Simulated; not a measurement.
Runs of the program on CuO. The structure is orthorhombic, space group Cccm (No. 66). The conventional cell has a = 3.982 Å, b = 4.307 Å, c = 5.156 Å, α = 90.00°, β = 90.00°, γ = 90.00°. Cu (site symmetry 2/m) is surrounded by 4 O at 1.95 Å. O (site symmetry 222) has 4 Cu at 1.95 Å as nearest neighbours. Measurements of this composition are mostly on another form, of space group No. 15.

```tsv
task	level	potentials or basis	U	cell	k mesh	cutoff (eV)	points for each segment of the path	hubbard projectors	double counting	atoms under strain	mesh quality	gap on the mesh (eV)	pressure (GPa)	relaxed volume (Å³/atom)
relaxation of cell and atoms	LDA	built-in PAW	-	relaxed	9 × 9 × 5	420	-	-	-	-	not flagged	none	0.0	10.27
band structure	PBEsol+U	built-in PAW	Cu d U = 4.5 eV	as given	9 × 9 × 5	420	14	ortho-atomic (the default)	fll (the default)	-	not flagged	none	(a)	-
single point	PBE	built-in PAW	-	as given	9 × 9 × 5	350	-	-	-	-	not flagged	none	1.2	-
relaxation of cell and atoms	PBEsol+D3(BJ)	built-in PAW	-	relaxed	9 × 9 × 5	420	-	-	-	-	not flagged	none	0.0	10.43
single point	PBE	built-in PAW	-	as given	3 × 3 × 2	420	-	-	-	-	coarse	none	0.4	-
band structure	PBE	built-in PAW	-	as given	9 × 9 × 5	420	14	-	-	-	not flagged	none	1.4	-
elastic constants	r2SCAN	built-in PAW	-	as given	8 × 8 × 5	500	-	-	-	relaxed	not flagged	none	(c)	-
relaxation of cell and atoms	r2SCAN+U	built-in PAW	Cu d U = 5.3 eV	relaxed	9 × 9 × 5	500	-	ortho-atomic (the default)	fll (the default)	-	not flagged	none	0.0	10.90
elastic constants	PBE	built-in PAW	-	as given	8 × 8 × 5	420	-	-	-	relaxed	not flagged	none	1.4	-
single point	PBE	built-in PAW	-	as given	16 × 16 × 9	420	-	-	-	-	not flagged	none	1.4	-
relaxation of cell and atoms	RPBE	built-in PAW	-	relaxed	9 × 9 × 5	420	-	-	-	-	not flagged	none	0.0	(b)
```

Alike in all rows: no spin polarisation; smearing fermi-dirac 0.05 eV.

**Question.** Estimate the missing entries.

**Answer.** (a) -3.7; (b) 11.61; (c) -4.9.

Caveats: some runs use coarse meshes; the run has no spin polarisation; semilocal functionals often make such compounds metallic where correlation or magnetic order opens a gap, which also shifts bond lengths (some runs); the PAW data sets come from PBE, with cores solved anew for the run's functional, which leaves a small shift of forces and pressure (some runs); the plane-wave basis is chosen anew once the cell has moved, so the energies of steps on either side of that aren't comparable (some runs); U without spin polarisation on a metal has little footing (some runs); elastic constants of metals need much finer meshes, so these are rough (some runs); the pressure holds a Pulay correction of +7.2 GPa for the finite cutoff (some runs).

A gap of «none» marks a metal or a gap under the smearing width.

Cost: 11 timed runs behind this (inputs of 4 atoms) took 0.71 s to 3.3 min of wall time each (median 29 s), on 2 threads of Arm Neoverse V1. Among them: PBE single point (3 runs), 0.71 to 14 s each; PBEsol+U band structure, 8.3 s; LDA cell relaxation, 29 s; RPBE cell relaxation, 30 s; r2SCAN+U cell relaxation, 59 s; r2SCAN elastic-constant run, 3.3 min. Launch command: `dft run input.yaml --threads 2 --pin off --max-ram 5632MiB --backend cpu --events-out ev --progress --plain --runs-dir out`. Each time covers all that its run computed. The hosts were shared, and the program was a development build.
